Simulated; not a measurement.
ScF3:

```
Sc F
1.0
     4.01245    0.00000    0.00000
     0.00000    4.01245    0.00000
     0.00000    0.00000    4.01245
Sc F
1 3
Cartesian
  0.0000 0.0000 0.0000
  0.0000 0.0000 2.0062
  0.0000 2.0062 0.0000
  2.0062 0.0000 0.0000
```

Base run:

| Property | Result |
| --- | --- |
| Program | unnamed code |
| Functional | PBEsol |
| Potentials or basis | all-electron LAPW, scalar-relativistic |
| Cutoff | 355 eV (chosen from the basis error) |
| Basis error allowed | 0.002 eV/atom |
| k mesh | 7 × 7 × 7 |
| Occupations | fermi-dirac, width 0.05 eV |
| Spin | no spin polarisation |
| Hubbard terms | Sc d U = 6 eV |

Its results: band gap on the k mesh 7.67 eV, indirect (least direct gap 8.22 eV); pressure 5.4 GPa.

**Question.** The run is repeated on the same cell with these changes: hubbard terms from Sc d U = 6 eV to none. What comes out?

**Answer.** Band gap on the k mesh 6.32 eV, indirect (least direct gap 6.82 eV); pressure 0.6 GPa.

The U term pushes filled and empty states of the shell apart.

Caveats: an odd mesh through Γ misses points on the zone boundary, where band edges often lie; U is the effective U less J, on atomic orbitals that reach past the spheres (some runs).

Timing: of two timed runs behind this (inputs of 4 atoms), the shorter took 13 s of wall time and the longer 20 s, on 2 threads of Intel Xeon at 2.5 GHz (Skylake/Cascade Lake). Launch command: `dft run input.yaml --threads 2 --pin off --max-ram 8192MiB --backend cpu --events-out ev --progress --plain --runs-dir out`. The hosts were shared, and the program was a development build.
